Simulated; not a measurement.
# Trial structures of AlGaAs2: starts and ends

All numbers below come from DFT PBE, scalar-relativistic, plane waves, PAW. Settings: cutoff 420 eV, Γ-centred meshes spaced at most about 0.3 Å⁻¹, and about 0.25 Å⁻¹ or finer for metals (2π included), Gaussian smearing. No spin polarisation in the final relaxations.

Each guess was relaxed in cell and atoms at zero pressure, within the symmetry of its start. All energies are static (0 K, no zero-point motion). Coordination counts As atoms around Al and Ga (those within 1.25 times the shortest such distance or 1.15 times the sum of covalent radii; the shortest distance is added where it is long for a bond).

| guess | made from | start group | V start (Å³/atom) | end group | V end (Å³/atom) | coordination at the end | gap on mesh (eV) | E over the lowest end (meV/atom) |
| --- | --- | --- | --- | --- | --- | --- | --- | --- |
| 1 | random cell | P6mm | 25.0 | P6mm | 24.2 | Al 6 from 2.9 Å, Ga 6 from 3.1 Å | 0 | 744 |
| 2 | random cell | P4/mmm | 20.9 | ? | ? | ? | ? | ? |
| 3 | a Materials Project cell | R3m | 22.8 | R3m | 23.6 | Al 4, Ga 4 | 0.68 | 0 |
| 4 | random cell | P6/mmm | 21.5 | P6/mmm | 19.0 | Al 2, Ga 2 | 0 | 505 |

Guess 2 as it starts:

```cif
data_structure
_symmetry_space_group_name_H-M 'P4/mmm'
_symmetry_Int_Tables_number 123
_cell_length_a 4.3759
_cell_length_b 4.3759
_cell_length_c 4.3694
_cell_angle_alpha 90.000
_cell_angle_beta 90.000
_cell_angle_gamma 90.000
_cell_volume 83.67
loop_
_atom_site_label
_atom_site_type_symbol
_atom_site_symmetry_multiplicity
_atom_site_Wyckoff_symbol
_atom_site_fract_x
_atom_site_fract_y
_atom_site_fract_z
_atom_site_occupancy
Al1 Al 1 d 0.50000 0.50000 0.50000 1
Ga1 Ga 1 c 0.50000 0.50000 0.00000 1
As1 As 2 e 0.50000 0.00000 0.50000 1
```

Problem. Predict the end of this guess and its energy over the lowest end.

Solution. It ends in space group P4/mmm (No. 123), with a = 4.838 Å, c = 5.211 Å, 30.5 Å³/atom and no gap. It lies 0.97 eV/atom over the lowest end, above guess 1 and so the highest of the set. Counting As atoms around Al and Ga, this end has Al 4, Ga 8 from 3.6 Å and the lowest (guess 3) has Al 4, Ga 4.

Space group P4/mmm (No. 123). a = 4.838 Å, b = 4.838 Å, c = 5.211 Å, α = 90.00°, β = 90.00°, γ = 90.00°
| atom | site | symmetry | x | y | z |
| --- | --- | --- | --- | --- | --- |
| Al | 1d | 4/mmm | 0.5000 | 0.5000 | 0.5000 |
| Ga | 1c | 4/mmm | 0.5000 | 0.5000 | 0.0000 |
| As | 2e | mmm. | 0.5000 | 0.0000 | 0.5000 |

Energies over the elements count from the elements' standard structures at the same level, with no fitted energy shifts.

Problem. Is the lowest end bound against the elements?

Solution. Yes: its formation energy is −0.417 eV/atom. A negative formation energy is needed for stability but isn't enough: competing phases decide.

Kohn–Sham gaps at this level usually fall short of measured ones. The reference form of As is held partly by dispersion forces, which this level lacks. Cells relaxed within their symmetry can be saddle points; a later kick test found a lower structure for AlGaAs2 P6/mmm and AlGaAs2 P4/mmm. Some types were kept out of the candidates beforehand, so the set may lack a known form.

Timing: 4 of the runs behind this (PBE cell relaxation; inputs of 4 atoms) took 40 to 88 s of wall time each, on one thread of Intel Xeon Platinum 8559C (Emerald Rapids). Launch command: `dft run input.yaml --threads 1 --pin off --max-ram 2560MiB --backend cpu --events-out ev --progress --plain --runs-dir out`. The hosts were shared, and the program was a development build.
